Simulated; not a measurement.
# MnAu2 (Fmmm): a series of runs

Runs on MnAu2. Level: PBE. Tasks: single point.

Everything below comes from runs of the program. Logs are shortened: lines on timing, memory, paths and dates and some standing lists are left out, and cuts for length are marked.

**1. The cell of the first run**

Symmetry: Fmmm, No. 69, orthorhombic system. Conventional cell: a = 4.732 Å, b = 4.780 Å, c = 8.592 Å, α = 90.00°, β = 90.00°, γ = 90.00°. Au (site symmetry mm2) is surrounded by 5 Au at 2.58 to 2.94 Å and 4 Mn at 2.69 to 2.72 Å. Mn (site symmetry mmm) is surrounded by 10 Au at 2.69 to 3.01 Å.

**2. Single point, PBE, collinear spin, ferromagnetic start (strained by +1 %)**

input.yaml reads:

```yaml
crystal:
  lattice:
    - [-1.6730925, 1.6730925, 4.296]
    - [1.6730925, -1.6730925, 4.296]
    - [1.6899075, 1.6899075, -4.296]
  atoms:
    - { symbol: Au, position: [0.65, 0.65, 0.0] }
    - { symbol: Au, position: [0.35, 0.35, 0.0] }
    - { symbol: Mn, position: [0.0, 0.0, 0.0], spin: 4.0 }
hamiltonian:
  xc: pbe
  pseudopotentials: { kind: paw }
magnetization:
  spin_polarized: true
kpoints:
  mp_grid: { grid: [8, 8, 8] }
scf:
  occupations: { method: fermi_dirac, width: 0.05 }
output:
  forces: true
  stress: true
  eigenvalues: true
```

Potentials or basis: built-in PAW.

The run is started by

```
$ dft run input.yaml --threads 2 --pin off --max-ram 5632MiB --backend cpu --events-out ev --progress --plain --runs-dir out
```

The log of the run:

```text
Warning: RAYON_NUM_THREADS=2 ignored (pool sized by the plan → 2); use --threads N
basis.fft_grid_basis auto: the FFT boxes are laid along the combinations [[1, 0, 1], [0, 1, 1], [0, -1, 0]] of the cell's own vectors, 3.363, 3.363 and 4.904 Å long. The dense box has 24×24×36 points. Along the cell's own vectors, as sized, it would have 36×36×36, 2.25 times as many. Of the 8 symmetry operations that the crystal satisfies within crystal.symmetry.tolerance (time reversal apart; of a slab, those that keep its plane) the dense box along the cell's own vectors carries 8, and the one as laid loses 4 of those. basis.fft_grid_basis: typed keeps the cell's own vectors: state it where this run's energies or levels are differenced outside the engine with another run's, or held beside a run that keeps those vectors.
Engine: dft, aarch64-unknown-linux-gnu
Pseudopotentials: kind: paw
Pseudopotential: Au, paw, valence charge 19, recommended cutoff 420 eV (normal), Au.paw
Pseudopotential: Mn, paw, valence charge 15, recommended cutoff 420 eV (normal), Mn.paw
Functional definition: PBE
  parameter kappa = 0.804
  parameter beta = 0.06672455060314922
  exchange = pbe_x(kappa = kappa, mu = beta*pi^2/3)
  correlation = pbe_c(beta = beta)
Crystal: 3 atoms, lattice volume = 48.586 Å³
Basis set: ecut = 420 eV, 947 PW (Γ), FFT grids on a1+a3, a2+a3, −a2, exchange–correlation on 48×48×72 points (8 copies of the dense FFT grid, shifted against one another)
Bands: 35, of which v1, the nominal top of the filled ones, is band 27 counted from 1 (26 counted from 0)
Symmetry: 8 space group operations
Space group: Fmmm (ITA 69), of the structure as read, at distance tolerance 3.6e-5 Å
Magnetic group: BNS 69.521 (UNI 619), of the structure as read, at distance tolerance 3.6e-5 Å
k-points: 95 of 512
Non-local potential: Au, projectors of the file, l = 0: 3, l = 1: 2, l = 2: 2, l = 3: 1
Non-local potential: Mn, projectors of the file, l = 0: 3, l = 1: 2, l = 2: 3, l = 3: 1
PAW form: soft (Blöchl's): semilocal exchange-correlation on the pseudo side does not see the compensation charge
PAW one-centre angular grid: Au, 590 points (default); XC on 64 Gauss nodes
PAW one-centre angular grid: Mn, 590 points (default); XC on 64 Gauss nodes
Initial density: superposition of atomic densities (chi_scale 0.1, normalization cell, long waves kept (reshape's long-wave potential 0.00 eV rms))
Starting moments: Σ|m| = 4 μB on 1 of 3 sites
Initial wavefunctions: pseudopotential atomic-orbital guess
Functional: x = pbe(κ = 0.804, μ = 0.2195149727645171), c = pbe(β = 0.06672455060314922)
SCF iter   1: F=—  HF=-30201.013721 eV  |F-HF|=—  |Δ(HF+E_count)|=         —  Δρ=1.20e-1 (↑9.44e-2 ↓1.20e-1)  dr2=3.47e1  dr2_m=1.18e-1  M=3.570 μB ∫|m|=3.726 μB  β_m=0.30  ethr=3.10e-3  ⟨swp⟩=5.2  Hψ=23005  notcnv=0  defer=14
Mixer restart at iter 1: flushing history
preconditioner: auto → Kerker (q_TF=auto, 2.768 Å⁻¹)  [metal: Δε(μ)=0.013 eV  Ē_g=9.061 eV  σ=0.050 eV  W_gap=0.07  n_scr=14 (ndim 8)  ℏωp=28.7 eV  f_vac=0.000  D(μ)=1.64/eV (n_scr^D=10)]
spin=Collinear: Kerker preconditioning applied to the charge; magnetization (m = ρ↑ − ρ↓) channel mixes plain (no charge-response kernel on spin).
SCF iter   2: F=—  HF=-30199.129423 eV  |F-HF|=—  |Δ(HF+E_count)|=    1.88e0  Δρ=5.42e-2 (↑4.38e-2 ↓5.42e-2)  dr2=9.06e0  dr2_m=2.27e-2  M=3.787 μB ∫|m|=3.974 μB  β_m=0.41  ethr=3.10e-3  ⟨swp⟩=3.0  Hψ=13861  notcnv=0  defer=323
SCF iter   3: F=—  HF=-30197.783400 eV  |F-HF|=—  |Δ(HF+E_count)|=    1.35e0  Δρ=1.67e-2 (↑1.67e-2 ↓1.54e-2)  dr2=1.12e0  dr2_m=1.09e-2  M=3.895 μB ∫|m|=4.117 μB  β_m=0.52  ethr=3.10e-3  ⟨swp⟩=2.7  Hψ=12139  notcnv=0  defer=345
SCF iter   4: F=—  HF=-30197.522409 eV  |F-HF|=—  |Δ(HF+E_count)|=   2.61e-1  Δρ=1.10e-2 (↑8.49e-3 ↓1.10e-2)  dr2=1.25e-1  dr2_m=4.57e-3  M=3.948 μB ∫|m|=4.193 μB  β_m=0.67  ethr=2.11e-3  ⟨swp⟩=2.2  Hψ=9488  notcnv=0  defer=358
SCF iter   5: F=—  HF=-30197.575635 eV  |F-HF|=—  |Δ(HF+E_count)|=   5.32e-2  Δρ=7.84e-3 (↑2.74e-3 ↓7.84e-3)  dr2=4.73e-2  dr2_m=3.76e-3  M=3.983 μB ∫|m|=4.234 μB  β_m=0.84  ethr=2.36e-4  ⟨swp⟩=3.0  Hψ=13682  notcnv=0  defer=363
SCF iter   6: F=—  HF=-30197.586383 eV  |F-HF|=—  |Δ(HF+E_count)|=   1.07e-2  Δρ=1.64e-3 (↑1.64e-3 ↓1.41e-3)  dr2=8.19e-4  dr2_m=8.33e-4  M=3.998 μB ∫|m|=4.249 μB  β_m=0.92  ethr=8.93e-5  ⟨swp⟩=2.4  Hψ=10998  notcnv=0  defer=363
SCF iter   7: F=—  HF=-30197.586463 eV  |F-HF|=—  |Δ(HF+E_count)|=   7.96e-5  Δρ=2.34e-4 (↑2.34e-4 ↓2.28e-4)  dr2=9.37e-5  dr2_m=4.04e-7  M=3.998 μB ∫|m|=4.250 μB  β_m=0.96  ethr=1.54e-6  ⟨swp⟩=2.0  Hψ=10984  notcnv=0  defer=363
SCF iter   8: F=—  HF=-30197.586446 eV  |F-HF|=—  |Δ(HF+E_count)|=   1.71e-5  Δρ=9.39e-5 (↑9.39e-5 ↓7.63e-5)  dr2=1.85e-5  dr2_m=3.17e-7  M=3.997 μB ∫|m|=4.250 μB  β_m=0.98  ethr=1.77e-7  ⟨swp⟩=2.1  Hψ=9375  notcnv=0  defer=363
SCF iter   9: F=—  HF=-30197.586443 eV  |F-HF|=—  |Δ(HF+E_count)|=   2.94e-6  Δρ=3.90e-5 (↑3.54e-5 ↓3.90e-5)  dr2=8.24e-7  dr2_m=5.17e-7  M=3.997 μB ∫|m|=4.250 μB  β_m=0.99  ethr=3.50e-8  ⟨swp⟩=2.2  Hψ=9416  notcnv=0  defer=363
SCF iter  10: F=—  HF=-30197.586443 eV  |F-HF|=—  |Δ(HF+E_count)|=   1.78e-7  Δρ=1.25e-5 (↑3.93e-6 ↓1.25e-5)  dr2=1.42e-7  dr2_m=1.26e-8  M=3.997 μB ∫|m|=4.250 μB  β_m=0.99  ethr=1.55e-9  ⟨swp⟩=2.0  Hψ=8814  notcnv=0  defer=363
SCF iter  11: F=—  HF=-30197.586443 eV  |F-HF|=—  |Δ(HF+E_count)|=   2.45e-8  Δρ=2.85e-6 (↑2.85e-6 ↓2.03e-6)  dr2=1.05e-8  dr2_m=1.54e-10  M=3.997 μB ∫|m|=4.250 μB  β_m=1.00  ethr=2.68e-10  ⟨swp⟩=1.9  Hψ=8011  notcnv=0  defer=363
SCF iter  12: F=-30197.586443 eV  HF=-30197.586443 eV  |F-HF|=1.09e-9  |Δ(HF+E_count)|=   1.45e-9  Δρ=1.24e-6 (↑1.24e-6 ↓5.57e-7)  dr2=9.83e-10  dr2_m=6.22e-11  M=3.997 μB ∫|m|=4.250 μB  ethr=1.99e-11  ⟨swp⟩=8.0  Hψ=24948  notcnv=0
SCF 1 converged in 12 iterations: F = -30197.586443 eV  dr2 = 9.83e-10
SCF converged after 12 iterations
Magnetization: 3.9970 μB (28.4985 up, 24.5015 down)
Absolute magnetization: 4.2527 μB (∫|ρ↑−ρ↓|, with the PAW one-centre terms)
Spin contamination: 0.1735 ħ² per cell (⟨S²⟩ above its minimum at these occupations)
Per-site moments (μB) at R_I (Å): [(0.08003846601724755, 1.06326), (0.08003846601724719, 1.06326), (3.7937164790723372, 1.111416354722483)]
Free energy (F): -30197.586443 eV
Harris-Foulkes:  -30197.586443 eV  (|F-HF|=1.09e-9)
Internal energy: -30197.577113 eV  (E = F + TS)
E sigma→0 (E₀):  -30197.581778 eV
Entropy (-TS):   -0.009329 eV (-3.110 meV/atom)
Fermi energy:    19.159296 eV
--- Per-component energies (eV) ---
  E_band       = -662.560721
  E_kinetic    = 1512.259399
  E_local      = -5361.469688  (includes V_loc(G=0)·N_el)
  E_nonlocal   = 393.970466
  E_hartree    = 2257.822650
  E_xc         = -569.982969
  E_vxc        = -696.366791  (∫ρ·V_xc dr)
  E_paw        = -20716.505542  (= ΣΔE_a)
  E_vpaw       = -1026.604223  (= ΣTr[D̂ρ^β])
  E_aug_tail   = 0.002776  (compensation charges beyond the density's cutoff)
  E_ewald      = -7713.674205
  E_smearing   = -0.009329  (= −TS)
  E_closure    = 0.000000  (closes the sum)
  Σ components = -30197.586443   (vs F -30197.586443, Δ=0.00e0)
--- Forces (eV/Å), atoms counted from 1 ---
  atom   1  Au    -0.00000000    -0.00000000     2.12426514
  atom   2  Au    -0.00000000    -0.00000000    -2.12426514
  atom   3  Mn     0.00000000     0.00000000    -0.00000000
  max |Σ_I F_I| component: 2.78e-17 eV/Å
--- Stress (GPa, compression-positive) ---
        5.675733      -0.991465       0.000000
       -0.991465       5.675733       0.000000
        0.000000       0.000000      15.714134
  P = ⅓ Tr σ = 9.0219 GPa (90.219 kbar)
--- Band table (eV; the first three rows and the last of 190) ---
  k-point 0 ↑: bands = ["-86.7326", "-86.7157", "-62.0860", "-38.3449", "-38.1572", "-38.1468", "-38.1245", "-38.1188", "-38.0870", "-30.8462", "-30.8369", "-30.8127", "9.5227", "13.4096", "13.4306", "13.6094", "13.7315", "14.0397", "14.6194", "14.6242", "14.8922", "14.9653", "15.9641", "16.0156", "16.6799", "16.6812", "17.2089", "17.7008", "21.3345", "22.3834", "28.2667", "28.3205", "28.7936", "28.8229", "29.6586"]
  k-point 1 ↑: bands = ["-86.7321", "-86.7160", "-62.0858", "-38.3423", "-38.1605", "-38.1459", "-38.1277", "-38.1257", "-38.0855", "-30.8486", "-30.8386", "-30.8121", "9.9972", "13.5481", "13.5490", "13.6101", "13.6108", "14.0439", "14.1373", "14.7204", "14.8595", "14.8774", "15.6511", "16.2054", "16.7180", "17.1577", "17.3217", "17.8211", "21.8765", "22.8002", "25.8037", "26.2280", "26.9474", "27.6121", "33.0572"]
  k-point 2 ↑: bands = ["-86.7309", "-86.7168", "-62.0853", "-38.3343", "-38.1683", "-38.1513", "-38.1397", "-38.1287", "-38.0854", "-30.8534", "-30.8428", "-30.8113", "11.1369", "12.9874", "13.5275", "13.8462", "13.8694", "14.0584", "14.2571", "14.2798", "14.8499", "15.3639", "16.1362", "16.2451", "16.7544", "17.0785", "17.5560", "17.6539", "23.1947", "23.2175", "24.2605", "24.7264", "24.9587", "25.5486", "29.4178"]
  k-point 94 ↓: bands = ["-86.6604", "-86.6555", "-57.9460", "-38.2109", "-38.1006", "-38.0901", "-38.0578", "-38.0270", "-38.0216", "-26.7782", "-26.7729", "-26.7615", "11.7741", "12.2476", "12.5266", "12.7884", "13.7472", "13.8081", "14.8149", "14.9907", "15.3994", "16.1895", "16.1916", "16.9721", "20.1070", "20.5625", "20.5675", "20.7551", "20.9565", "24.3107", "24.3443", "29.9592", "30.0300", "32.7540", "33.3304"]
```

It took 12 s on 2 threads of Arm Neoverse V2, shared host; peak memory 0.49 GiB.

What came out:

```
Free energy            : -30197.5864 eV
Pressure               : 9.0 GPa
Largest force          : 2.124 eV/Å
Band gap on the k mesh : none (metal or under the smearing width)
Net moment             : 4.00 μB per cell
Absolute moment        : 4.25 μB per cell
Site moments           : Au +0.08; Mn +3.79 μB
```

Forces on the atoms (eV/Å):
```
Au   0.000  0.000  2.124
Au   0.000  0.000 -2.124
Mn   0.000  0.000  0.000
```

Levels at points of the mesh, in eV from the Fermi level:
Spin up:
| k point | band 25 | band 26 | band 27 | band 28 | band 29 | band 30 | band 31 | band 32 |
| --- | --- | --- | --- | --- | --- | --- | --- | --- |
| (0.00, 0.00, 0.00) | -2.48 | -2.48 | -1.95 | -1.46 | 2.18 | 3.22 | 9.11 | 9.16 |
| (0.00, 0.00, -0.50) | -2.17 | -1.99 | -1.46 | -1.43 | 2.02 | 2.78 | 3.68 | 4.16 |
| (0.00, -0.50, 0.00) | -2.31 | -1.61 | -1.55 | -1.21 | -1.16 | -0.17 | 4.44 | 10.17 |
| (-0.50, -0.50, 0.00) | -2.15 | -1.99 | -1.41 | -1.32 | 2.09 | 2.60 | 3.56 | 4.05 |
| (-0.50, -0.50, -0.50) | -2.24 | -1.77 | -1.63 | -1.57 | -1.11 | 4.87 | 4.90 | 10.24 |
Spin down:
```tsv
k point	band 22	band 23	band 24	band 25	band 26	band 27
(0.00, 0.00, 0.00)	-4.13	-3.15	-1.00	0.79	0.83	1.13
(0.00, 0.00, -0.50)	-2.74	-2.28	-1.26	-0.84	1.02	1.16
(0.00, -0.50, 0.00)	-2.83	-2.69	-2.22	0.03	0.70	1.30
(-0.50, -0.50, 0.00)	-2.71	-2.30	-1.15	-0.85	1.05	1.21
(-0.50, -0.50, -0.50)	-2.97	-2.97	-2.19	0.95	1.40	1.41
```

Caveat: forces of over 1 eV/Å show positions far from the minimum, so gaps and moduli don't describe the material at rest.

(Part 1 of 2 ends here.)
